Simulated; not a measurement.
## Turning moments in LaNi$_{2}$

We look at LaNi$_{2}$: a measured crystal structure (space group Fd-3m), with 6 atoms per cell. Source: COD entry 1537960; it may be a high-temperature, high-pressure or metastable form.

```
La Ni
1.0
     0.00000    3.69350    3.69350
     3.69350    0.00000    3.69350
     3.69350    3.69350    0.00000
La Ni
2 4
Direct
  0.50000 0.50000 0.50000
  0.75000 0.75000 0.75000
  0.12500 0.12500 0.12500
  0.62500 0.12500 0.12500
  0.12500 0.12500 0.62500
  0.12500 0.62500 0.12500
```

Site labels below count the atoms in this order, from 1.

Theory: development build ahead of 0.2.0, DFT, PBE, PAW, plane waves, scalar-relativistic.

- Plane-wave cutoff: 420 eV
- k-point mesh: 3×3×3 (Γ-centred)
- Occupations: Gaussian smearing, 0.1 eV

Moments by site are taken inside atomic spheres; the rest lies between them.

Spins are non-collinear (locally collinear form of the functional); moments are vectors (x, y, z) in μB. Without spin–orbit coupling a common rotation of all moments costs nothing, so only their relative directions matter.

With 10 runs in all, an end need not be the lowest state of the cell.

Command:
```sh
dft run input.yaml --threads 4 --pin off --max-ram 9216MiB --backend cpu --events-out ev --progress --plain --runs-dir out
```

Machine: 4 threads of Arm Neoverse V1, on a shared host.

A converged run took 10 to 47 s.

```tsv
starting vectors	settings	outcome	final moments	F − F(lowest) (meV/atom)
Ni3 (0.00, 0.00, 2.00), Ni4 (0.00, 0.00, 2.00), Ni5 (0.00, 0.00, 2.00), Ni6 (0.00, 0.00, 2.00)	parallel moments along z	converged in 19 iterations	no moments	0.0
Ni3 (0.00, 0.00, 2.00), Ni4 (0.00, 0.00, -2.00), Ni5 (0.00, 0.00, -2.00), Ni6 (0.00, 0.00, -2.00)	opposed moments +--- along z	converged in 21 iterations	no moments	0.0
Ni3 (1.16, 1.16, 1.16), Ni4 (1.16, -1.16, -1.16), Ni5 (-1.16, 1.16, -1.16), Ni6 (-1.16, -1.16, 1.16)	four moments along the body diagonals	converged in 18 iterations	no moments	0.0
Ni3 (1.29, -1.43, -0.54), Ni4 (-1.97, -0.36, 0.01), Ni5 (0.56, 1.58, -1.09), Ni6 (0.54, 0.41, -1.88)	moments in random directions	converged in 28 iterations	no moments	0.0
Ni3 (0.68, 0.00, 1.88), Ni4 (0.68, 0.00, -1.88), Ni5 (0.68, 0.00, -1.88), Ni6 (0.68, 0.00, -1.88)	moments +--- canted by 20 degrees	converged in 23 iterations	no moments	0.0
Ni3 (0.72, 1.36, 1.28), Ni4 (-0.79, -0.84, -1.63), Ni5 (0.49, 0.29, 1.92), Ni6 (-0.70, -0.04, 1.87)	moments in random directions	converged in 27 iterations	no moments	0.0
Ni3 (0.00, 0.00, 2.00), Ni4 (0.00, 0.00, 2.00), Ni5 (0.00, 0.00, 2.00), Ni6 (0.00, 0.00, -2.00)	opposed moments +++- along z	converged in 21 iterations	no moments	0.0
Ni3 (0.00, 0.00, 2.00), Ni4 (0.00, 0.00, 2.00), Ni5 (0.00, 0.00, -2.00), Ni6 (0.00, 0.00, -2.00)	opposed moments ++-- along z	converged in 18 iterations	no moments	0.0
Ni3 (0.52, 0.00, 1.93), Ni4 (-0.52, 0.00, 1.93), Ni5 (0.52, 0.00, 1.93), Ni6 (-0.52, 0.00, 1.93)	parallel moments fanned out by 15 degrees	converged in 21 iterations	no moments	0.0
Ni3 (-0.99, 1.70, -0.36), Ni4 (0.84, 1.02, 1.50), Ni5 (-0.83, -1.67, 0.72), Ni6 (1.51, -0.02, 1.31)	moments in random directions, preconditioner LDOS	converged in 24 iterations	no moments	0.0
```

All converged runs end at the same energy, within 0.2 meV/atom.
